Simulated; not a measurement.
# SnS (Pnma) in the unnamed code: band structure with HSE06

Aim: the band structure of SnS with HSE06.

Everything below comes from runs of the unnamed code. Logs are shortened: lines on timing, memory, paths and dates and some standing lists are left out, and cuts for length are marked.

**The experiment to reproduce.**

From “Linear dichroism of the optical properties of SnS and SnSe van der Waals crystals”, 2024, arxiv:2409.17412, for a bulk crystal of SnS at 20 K: band gap 1.16 eV (indirect).

How close the calculation comes is told below.

## 1. The structure

Symmetry: Pnma, No. 62, orthorhombic system. Conventional cell: a = 11.200 Å, b = 3.987 Å, c = 4.334 Å, α = 90.00°, β = 90.00°, γ = 90.00°. Sn (site symmetry m) has 3 S at 2.63 to 2.67 Å as nearest neighbours. S (site symmetry m) has 3 Sn at 2.63 to 2.67 Å as nearest neighbours.

## 2. Band structure, HSE06

The input, input:

```
crystal:
  lattice:
    - [11.2, 0.0, 0.0]
    - [0.0, 3.987, 0.0]
    - [0.0, 0.0, 4.334]
  atoms:
    - { symbol: Sn, position: [0.8806, 0.75, 0.8802] }
    - { symbol: Sn, position: [0.6194, 0.25, 0.3802] }
    - { symbol: Sn, position: [0.3806, 0.75, 0.6198] }
    - { symbol: Sn, position: [0.1194, 0.25, 0.1198] }
    - { symbol: S, position: [0.1492, 0.75, 0.5207] }
    - { symbol: S, position: [0.3508, 0.25, 0.0207] }
    - { symbol: S, position: [0.6492, 0.75, 0.9793] }
    - { symbol: S, position: [0.8508, 0.25, 0.4793] }
hamiltonian:
  xc: hse06
  pseudopotentials: { kind: paw }
kpoints:
  mp_grid: { grid: [2, 6, 4] }
  band_path:
    path:
      - [[0.0, 0.0, 0.0], [0.0, 0.5, 0.0], [0.0, 0.5, 0.5], [0.0, 0.0, 0.5], [0.0, 0.0, 0.0], [0.5, 0.0, 0.0], [0.5, 0.5, 0.0], [0.5, 0.5, 0.5], [0.5, 0.0, 0.5], [0.5, 0.0, 0.0]]
      - [[0.0, 0.0, 0.5], [0.5, 0.0, 0.5]]
      - [[0.5, 0.5, 0.0], [0.0, 0.5, 0.0]]
      - [[0.0, 0.5, 0.5], [0.5, 0.5, 0.5]]
    npoints: 4
scf:
  occupations: { method: fermi_dirac, width: 0.05 }
  n_extra_bands: 20
output:
  forces: true
  stress: true
  eigenvalues: true
  fatbands: false
  write_density: true
  write_potential: true
  elf: true
  volumetric_format: npy
```

Potentials or basis: unnamed-code PAW.

The log of the run:

```text
Warning: output.stress: scf.convergence.dr2_threshold = 1e-7 eV (the SCF's general default) is looser than the 8e-10 eV advised for a printed stress (1e-10 eV for each atom of the cell: 8). What an SCF threshold leaves in a stress goes as its square root, and in the free energy as the threshold itself, and one threshold admits the most on a small cell: of the crystals measured, under no hybrid functional and no lock of the moments, on runs that ended without the residual-converged pass, on stresses that held no estimate of that error, the worst erred by over 100 MPa in a component at 1e-7 eV an atom and by under 5 at 1e-10. Set scf.convergence.dr2_threshold to 8e-10 eV or tighter. The threshold is an SCF's pass mark: one that does not reach it within its budget of iterations ends unconverged, or closes short of it on a stop that the run arms, and scf.convergence.dr2_threshold's page says what that costs each kind of run
Warning: output.stress: scf.exx.energy_threshold = 1e-6 eV is looser than the 8e-8 eV advised for a stress under a hybrid functional (1e-8 eV for each atom of the cell: 8). Every SCF of the exchange loop can meet its threshold on dr2 while the loop round them stops early: no threshold on dr2 bounds what that leaves in the stress. Set scf.exx.energy_threshold to 8e-8 eV or tighter. The threshold is the loop's pass mark: a loop that does not reach it within its budget of cycles ends unconverged, and scf.exx.energy_threshold's page has the law
scf.n_extra_bands = 20 over 40 filled bands (N_el = 80.0): the run solves 60 bands
GPUs: using 1 of 1 available (devices: 1).
Engine: dft, x86_64-unknown-linux-gnu
Pseudopotentials: kind: paw
Pseudopotential: Sn, paw, valence charge 14, recommended cutoff 420 eV (normal), Sn.paw
Pseudopotential: S, paw, valence charge 6, recommended cutoff 420 eV (normal), S.paw
Functional definition: HSE06
  parameter a = 0.25
  parameter omega = 0.11/bohr
  exchange = pbe_x - a*pbe_x_sr(omega) + a*exact_x_sr(omega)
  correlation = pbe_c
device memory: the entry about to start is reckoned to put 2.9 GiB on a device that reports 74.9 GiB free (of which the cap on the GPU budget leaves the run 18.0 GiB)
GPU FFT provider: cuFFT
GPU libraries: cuBLAS 13.8.2, cuFFT 12.4.0, cuSOLVER 12.3.4
Crystal: 8 atoms, lattice volume = 193.532 Å³
Basis set: ecut = 420 eV, 3783 PW (Γ), exchange–correlation on 150×54×60 points (8 copies of the dense FFT grid, shifted against one another)
Bands: 60, of which v1, the nominal top of the filled ones, is band 40 counted from 1 (39 counted from 0)
Symmetry: 8 space group operations
Space group: Pnma (ITA 62), of the structure as read, at distance tolerance 5.8e-5 Å
k-points: 24 of 48
Non-local potential: Sn, projectors of the file, l = 0: 2, l = 1: 2, l = 2: 2, l = 3: 2
Non-local potential: S, projectors of the file, l = 0: 2, l = 1: 2, l = 2: 2
PAW form: soft (Blöchl's): semilocal exchange-correlation on the pseudo side does not see the compensation charge
PAW frozen core: Sn, regenerated for the run's functional, and the local potential with it (the file was generated under x = pbe(κ = 0.804, μ = 0.2195149727645171), c = pbe(β = 0.06672455060314922))
PAW frozen core: S, regenerated for the run's functional, and the local potential with it (the file was generated under x = pbe(κ = 0.804, μ = 0.2195149727645171), c = pbe(β = 0.06672455060314922))
PAW one-centre angular grid: Sn, 590 points (default); XC on 64 Gauss nodes
PAW one-centre angular grid: S, 110 points (default); XC on 64 Gauss nodes
Initial density: superposition of atomic densities (neutral atoms: chi_scale 0, normalization atom), corrected by the library's trained network
Initial wavefunctions: pseudopotential atomic-orbital guess
GPU buffer pool allocated for 60750 grid points (all kernels)
GPU transforms: local potential and band sums: pruned to the plane-wave sphere, on 75×27×30
Functional: x = pbe(κ = 0.804, μ = 0.2195149727645171), c = pbe(β = 0.06672455060314922), warm-up for x = pbe(κ = 0.804, μ = 0.2195149727645171) + 0.25 (exact − pbe) at short range (hse, ω = 0.20786987370883472 Å⁻¹), c = pbe(β = 0.06672455060314922); HSE06 as pw.x's `hse` composes it (authors' and Libxc's form: `xc: wpbeh`)
SCF iter   1: F=—  HF=-27708.662408 eV  |F-HF|=—  |Δ(HF+E_count)|=         —  Δρ=1.92e-3  dr2=1.10e-2  ethr=1.77e-3  ⟨swp⟩=15.2  Hψ=7593  notcnv=0
preconditioner: auto → none  [insulator: Δε(μ)=0.833 eV  Ē_g=18.734 eV  σ=0.050 eV  W_gap=1.00  n_scr=48 (ndim 8)  ℏωp=23.9 eV  f_vac=0.000  D(μ)=0.00/eV (n_scr^D=0)]
SCF iter   2: F=—  HF=-27708.662736 eV  |F-HF|=—  |Δ(HF+E_count)|=   3.28e-4  Δρ=8.11e-4  dr2=1.40e-3  ethr=1.37e-5  ⟨swp⟩=5.4  Hψ=4513  notcnv=0  defer=3
[... 44 lines left out ...]
GPU buffer pool allocated for 60750 grid points (all kernels)
GPU transforms: local potential and band sums: pruned to the plane-wave sphere, on 75×27×30
Exchange kernel: α = 0.2500, screened, ω = 0.2079 Å⁻¹, Wigner–Seitz truncation, v(0) = 1044.6062 eV·Å³, q-mesh 2×6×4, nearest image of the exchange supercell L = 17.34 Å, pair-density grid 48×20×20, without the augmentation charges, whose exchange is taken in its separable form by FFT convolution over the k-point mesh (sized by the pseudopotential files, 75×27×30 at the most), smooth part of the exact exchange by density-matrix convolution in up to 6.62 GiB of GPU memory as planned if the GPU has room (build and FFT work areas not counted)
Frozen-core exchange: fock
SCF iter   1: F=—  HF=-27727.009547 eV  |F-HF|=—  |Δ(HF+E_count)|=         —  Δρ=1.62e-6  dr2=6.20e-9  ethr=1.58e-10  ⟨swp⟩=6.9  Hψ=4112  notcnv=0
preconditioner: auto → none  [insulator: Δε(μ)=1.221 eV  Ē_g=20.890 eV  σ=0.050 eV  W_gap=1.00  n_scr=48 (ndim 8)  ℏωp=23.9 eV  f_vac=0.000  D(μ)=0.00/eV (n_scr^D=0)]
SCF iter   2: F=-27727.009547 eV  HF=-27727.009547 eV  |F-HF|=3.27e-10  |Δ(HF+E_count)|=  5.97e-10  Δρ=5.64e-7  dr2=5.16e-10  ethr=7.57e-12  ⟨swp⟩=3.6  Hψ=2821  notcnv=0  defer=10
SCF 4 converged in 2 iterations: F = -27727.009547 eV  dr2 = 5.16e-10
  Residual-converged pass: ⟨swp⟩=3.1  Hψ=3354  notcnv=0  max |occ|·‖R‖ = 6.5e-7 eV (tolerance 6.5e-7 eV)  dr2=5.53e-10  dr2_onsite=8.56e-11  max |Δocc| = 3.2e-16
hybrid outer 3: dexx = +5.392e-10 eV, tail = 1.17e-9 eV, Δε = 2.88e-5 eV (about 6.81e-6 eV left of the loop's levels), ΔF = 6.43e-5 eV/Å (tail 2.15e-4)
device memory: the entry about to start is reckoned to put 1.7 GiB on a device that reports 74.2 GiB free (of which the cap on the GPU budget leaves the run 18.0 GiB)
NSCF: frozen V_eff on 52 k-points, pencils in batches of 32, up to order 264
hybrid SCF converged: 3 outer / 13 inner (+4 warm-up), last move |dexx| = 5.39e-10 eV, tail = 1.17e-9 eV
Stability not checked: this state was not tested for a lower state beside it, because the functional holds exact exchange (a hybrid, or Hartree-Fock), whose exchange loop this test does not read (fock_operator; see scf.lower_state_search)
Free energy (F): -27727.009547 eV
Frozen-core exchange: fock
Harris-Foulkes:  -27727.009547 eV  (|F-HF|=3.27e-10)
Internal energy: -27727.009546 eV  (E = F + TS)
E sigma→0 (E₀):  -27727.009547 eV
Entropy (-TS):   -0.000001 eV (-0.000 meV/atom)
Fermi energy:    8.654844 eV
--- Per-component energies (eV) ---
  E_band       = -540.220521
  E_kinetic    = 1165.329553
  E_local      = -4292.159239  (includes V_loc(G=0)·N_el)
  E_nonlocal   = -20.686234
  E_hartree    = 2453.261294
  E_xc         = -1515.763165
  E_vxc        = -590.001863  (∫ρ·V_xc dr)
  E_exx        = -189.871262  (= α·E_x^exact, valence–valence)
  E_paw        = -19172.311950  (= ΣΔE_a)
  E_vpaw       = -1329.482587  (= ΣTr[D̂ρ^β])
  E_aug_tail   = 0.000005  (compensation charges beyond the density's cutoff)
  E_ewald      = -6155.470652
  E_core_change = 0.662098  (= ΣΔE_core)
  E_smearing   = -0.000001  (= −TS)
  E_closure    = 0.000006  (closes the sum)
  Σ components = -27727.009547   (vs F -27727.009547, Δ=0.00e0)
--- Forces (eV/Å), atoms counted from 1 ---
  atom   1  Sn    -0.09213461     0.00000000    -0.07947371
  atom   2  Sn     0.09213461     0.00000000    -0.07947371
  atom   3  Sn    -0.09213461     0.00000000     0.07947371
  atom   4  Sn     0.09213461     0.00000000     0.07947371
  atom   5  S      0.06657626     0.00000000    -0.08969849
  atom   6  S     -0.06657626     0.00000000    -0.08969849
  atom   7  S      0.06657626     0.00000000     0.08969849
  atom   8  S     -0.06657626     0.00000000     0.08969849
  max |Σ_I F_I| component: 1.39e-17 eV/Å
--- Stress (GPa, compression-positive) ---
        0.701523       0.000000       0.000000
        0.000000       0.520014       0.000000
        0.000000       0.000000       0.639479
  P = ⅓ Tr σ = 0.6203 GPa (6.203 kbar)
--- Band table (eV; the first three rows and the last of 24) ---
  k-point 0: bands = ["-15.4718", "-15.4503", "-15.4452", "-15.4361", "-15.4340", "-15.4304", "-15.4301", "-15.4238", "-15.4175", "-15.4108", "-15.4076", "-15.3950", "-15.3944", "-15.3943", "-15.3595", "-15.3578", "-15.3463", "-15.3461", "-15.3458", "-15.3326", "-7.4724", "-7.1190", "-6.0970", "-5.5527", "-0.0065", "1.2487", "1.7971", "2.8103", "2.8649", "3.8273", "3.9628", "4.0484", "4.3807", "4.3862", "5.1888", "5.4803", "5.7357", "6.6572", "6.9961", "7.3522", "9.4112", "11.4887", "11.5608", "11.6945", "12.0151", "12.4376", "12.8052", "13.7317", "13.8860", "14.0122", "14.4982", "15.0340", "15.3910", "15.4259", "15.7607", "16.0635", "16.0709", "17.1836", "17.4407", "17.4466"]
  k-point 1: bands = ["-15.4664", "-15.4479", "-15.4474", "-15.4396", "-15.4357", "-15.4353", "-15.4319", "-15.4270", "-15.4097", "-15.4050", "-15.4022", "-15.3957", "-15.3949", "-15.3905", "-15.3606", "-15.3549", "-15.3502", "-15.3480", "-15.3437", "-15.3345", "-7.1652", "-6.8332", "-6.1000", "-5.6698", "-0.7955", "0.6686", "0.6837", "1.7500", "2.5285", "4.3329", "4.3535", "4.7338", "5.0945", "5.3417", "5.3604", "5.7777", "6.4195", "6.6872", "7.3606", "7.7087", "9.9267", "10.0088", "11.0637", "11.1979", "11.5266", "11.9051", "12.3287", "12.7404", "13.4446", "13.6986", "13.8622", "14.4585", "14.7402", "15.7338", "16.0301", "16.0794", "16.3276", "16.6909", "17.5589", "17.7959"]
  k-point 2: bands = ["-15.4553", "-15.4553", "-15.4418", "-15.4418", "-15.4415", "-15.4415", "-15.4320", "-15.4320", "-15.3997", "-15.3997", "-15.3980", "-15.3980", "-15.3906", "-15.3906", "-15.3572", "-15.3572", "-15.3512", "-15.3512", "-15.3390", "-15.3390", "-6.4792", "-6.4792", "-6.1721", "-6.1721", "-0.8826", "-0.8826", "0.6028", "0.6028", "3.6355", "3.6355", "5.1552", "5.1552", "5.4527", "5.4527", "5.8321", "5.8321", "6.9187", "6.9187", "8.0140", "8.0140", "10.0004", "10.0004", "10.4914", "10.4914", "10.7361", "10.7361", "11.6300", "11.6300", "12.3508", "12.3508", "14.8451", "14.8451", "16.3774", "16.3774", "16.8419", "16.8419", "17.1676", "17.1676", "18.2385", "18.2385"]
  k-point 23: bands = ["-15.4688", "-15.4688", "-15.4688", "-15.4688", "-15.4209", "-15.4209", "-15.4209", "-15.4209", "-15.4023", "-15.4023", "-15.4023", "-15.4023", "-15.3734", "-15.3734", "-15.3734", "-15.3734", "-15.3377", "-15.3377", "-15.3377", "-15.3377", "-5.7924", "-5.7924", "-5.7924", "-5.7924", "0.4847", "0.4847", "0.4847", "0.4847", "2.7444", "2.7444", "2.7444", "2.7444", "3.5866", "3.5866", "3.5866", "3.5866", "6.0634", "6.0634", "6.0634", "6.0634", "11.2153", "11.2153", "11.2153", "11.2153", "13.2899", "13.2899", "13.2899", "13.2899", "15.4649", "15.4649", "15.4649", "15.4649", "16.1307", "16.1307", "16.1307", "16.1307", "18.7363", "18.7363", "18.7363", "18.7363"]
```

Run time: 3.4 min. Hardware: 1 × NVIDIA H100 80GB HBM3 with 2 threads of AMD EPYC 7R13 (Zen 3), shared host; peak memory 3.4 GiB.

What came out:

```
Free energy             : -27727.0095 eV
Pressure                : 0.6 GPa
Largest force           : 0.122 eV/Å
Band gap on the k mesh  : 1.22 eV, indirect (least direct gap 1.44 eV)
Band gap along the path : 1.37 eV, indirect (least direct gap 1.71 eV)
```

Forces on the atoms (eV/Å):
```
Sn  -0.092  0.000 -0.079
Sn   0.092  0.000 -0.079
Sn  -0.092  0.000  0.079
Sn   0.092  0.000  0.079
S    0.067  0.000 -0.090
S   -0.067  0.000 -0.090
S    0.067  0.000  0.090
S   -0.067  0.000  0.090
```

Stress tensor (GPa, compression positive):
```
0.70 0.00 0.00
0.00 0.52 0.00
0.00 0.00 0.64
```

Levels at the corners of the path, in eV from the valence-band top:
```
point  band 38  band 39  band 40  band 41  band 42  band 43
    Γ    -1.37    -1.04    -0.68     1.38     3.46     3.53
    X    -1.15    -1.10    -1.10     1.71     1.71     2.18
    S    -2.77    -1.75    -1.75     3.38     3.38     3.58
    Y    -1.11    -0.02    -0.02     1.97     1.97     2.46
    Γ    -1.37    -1.04    -0.68     1.38     3.46     3.53
    Z    -2.53    -0.80    -0.80     3.20     3.20     3.27
    U    -1.24    -1.24    -1.24     2.12     2.12     2.12
    R    -1.97    -1.97    -1.97     3.18     3.18     3.18
    T    -0.95     0.00     0.00     1.93     1.93     2.43
    Z    -2.53    -0.80    -0.80     3.20     3.20     3.27
    Y    -1.11    -0.02    -0.02     1.97     1.97     2.46
    T    -0.95     0.00     0.00     1.93     1.93     2.43
    U    -1.24    -1.24    -1.24     2.12     2.12     2.12
    X    -1.15    -1.10    -1.10     1.71     1.71     2.18
    S    -2.77    -1.75    -1.75     3.38     3.38     3.58
    R    -1.97    -1.97    -1.97     3.18     3.18     3.18
```

Caveat: spin-orbit coupling is left out, which moves the levels of the heavy elements; the PAW data sets come from PBE, with cores solved anew for the run's functional, which leaves a small shift of forces and pressure; the thresholds are loose for stress.

## 3. Comparison with measurements

Step 2. Against the measured gap of SnS, 1.16 eV (indirect; 20 K; “Linear dichroism of the optical properties of SnS and SnSe van der Waals crystals”, 2024, arxiv:2409.17412), the calculated 1.22 eV is off by +0.06 eV. 2 values of this kind are on record (1.09 to 1.16 eV); this one was drawn at random. Spin-orbit coupling on Sn is left out. The value is that of HSE06 on a finite k mesh, which can miss the band edges, without temperature or zero-point motion.
